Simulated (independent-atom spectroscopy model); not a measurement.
Calculated thin-foil intensities (RBEB ionisation, xraylib yields and rates) for an ideal detector. Only a fixed set of main lines is modelled (Kα, Kβ; from Sc Lℓ, Lη, Lα, Lβ1-4,6,15, Lγ1-3; from Gd Mα and Mβ, which are rough), and Siegbahn partners within 80 eV are merged at their weighted mean. Lines under 0.5 % are left out. Conditions: 200 keV beam, spectrum up to 40 keV.

Q: Which composition gives this spectrum?

| energy (keV) | relative intensity |
| --- | --- |
| 1.185 | 18.7 |
| 1.217 | 7.5 |
| 3.045 | 3.7 |
| 3.272 | 1.2 |
| 3.443 | 100.0 |
| 3.663 | 42.3 |
| 3.734 | 17.7 |
| 3.792 | 0.76 |
| 3.905 | 11.8 |
| 4.132 | 5.1 |
| 4.376 | 3.5 |
| 5.362 | 1.3 |
| 6.054 | 32.3 |
| 6.687 | 2.8 |
| 6.713 | 14.5 |
| 6.832 | 4.0 |
| 7.102 | 5.5 |
| 7.790 | 2.5 |
| 8.098 | 1.7 |
| 25.044 | 10.2 |
| 25.271 | 19.0 |
| 28.471 | 5.3 |
| 29.112 | 1.0 |

In this model the signal per atom, relative to the largest, is 0.969 for the peak at 6.054, 1.00 for the peak at 3.443.

A. Gd₂Sn₃
B. GdSn₃
C. GdSn₂
D. Gd₃Sn₇

A: B. Assignments: 1.185 Gd Mα1,2, 1.217 Gd Mβ, 3.045 Sn Lℓ, 3.272 Sn Lη, 3.443 Sn Lα1,2, 3.663 Sn Lβ1, 3.734 Sn Lβ3,4, 3.792 Sn Lβ6, 3.905 Sn Lβ2,15, 4.132 Sn Lγ1, 4.376 Sn Lγ2,3, 5.362 Gd Lℓ, 6.054 Gd Lα1,2, 6.687 Gd Lβ4, 6.713 Gd Lβ1, 6.832 Gd Lβ3, 7.102 Gd Lβ2,15, 7.790 Gd Lγ1, 8.098 Gd Lγ2,3, 25.044 Sn Kα2, 25.271 Sn Kα1, 28.471 Sn Kβ1,3, 29.112 Sn Kβ2. Intensity over signal per atom gives Gd 32.3/0.969 ≈ 33, Sn 100.0/1.00 ≈ 100, in the ratio 1 : 3.
